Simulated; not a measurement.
Ni3Ge: the effect of fixed moment

Crystal: Ni3Ge.

```
CELL_PARAMETERS angstrom
3.53033 0.00000 0.00000
0.00000 3.53033 0.00000
0.00000 0.00000 3.53033
ATOMIC_POSITIONS crystal
Ge 0.00000 0.00000 0.00000
Ni 0.50000 0.50000 0.00000
Ni 0.00000 0.50000 0.50000
Ni 0.50000 0.00000 0.50000
```

The cell comes from a database or a generator and needn't be the stable form of this composition.

Alike in all runs:

```yaml
Program: an electronic-structure code
Task: single point
Functional: PBE
Potentials_or_basis: built-in PAW
Cutoff: "420 eV (not typed: the program's choice for these potentials)"
k_mesh: 6 × 6 × 6
Occupations: fermi-dirac, width 0.05 eV
```

Task: One run gave: energy over the lowest run 28.0 meV/atom; pressure 9.3 GPa. Which fixed moment did it use?
A. 3.8
B. 1.5
C. 3
D. 4.5
E. 0.8

Result: E.

| fixed moment | spin | starting moments | energy over the lowest run (meV/atom) | pressure (GPa) |
| --- | --- | --- | --- | --- |
| 0 | collinear spin, program default start | - | 0.0 | 8.5 |
| 0.8 | collinear spin, ferromagnetic start | [0.0, 0.2666666667, 0.2666666667, 0.2666666667] μB | 28.0 | 9.3 |
| 1.5 | collinear spin, ferromagnetic start | [0.0, 0.5, 0.5, 0.5] μB | 71.2 | 10.8 |
| 2.2 | collinear spin, ferromagnetic start | [0.0, 0.7333333333, 0.7333333333, 0.7333333333] μB | 157.3 | 13.2 |
| 3 | collinear spin, ferromagnetic start | [0.0, 1.0, 1.0, 1.0] μB | 301.5 | 17.0 |
| 3.8 | collinear spin, ferromagnetic start | [0.0, 1.2666666667, 1.2666666667, 1.2666666667] μB | 518.4 | 21.8 |
| 4.5 | collinear spin, ferromagnetic start | [0.0, 1.5, 1.5, 1.5] μB | 784.1 | 27.4 |
| 6 | collinear spin, ferromagnetic start | [0.0, 2.0, 2.0, 2.0] μB | 1628.1 | 41.6 |

Caveats: the total moment is fixed, so each spin has its own Fermi level; the thresholds are loose for stress; the pressure on the cell as given is tens of GPa (some runs).

Time and hardware: 8 timed runs behind this (PBE single point; inputs of 4 atoms) needed 1.6 to 4.8 s of wall time each (median 3.1 s), on 2 threads of Arm Neoverse V1. Launch command: `dft run input.yaml --threads 2 --pin off --max-ram 5632MiB --backend cpu --events-out ev --progress --plain --runs-dir out`. The hosts were shared, and the program was a development build.
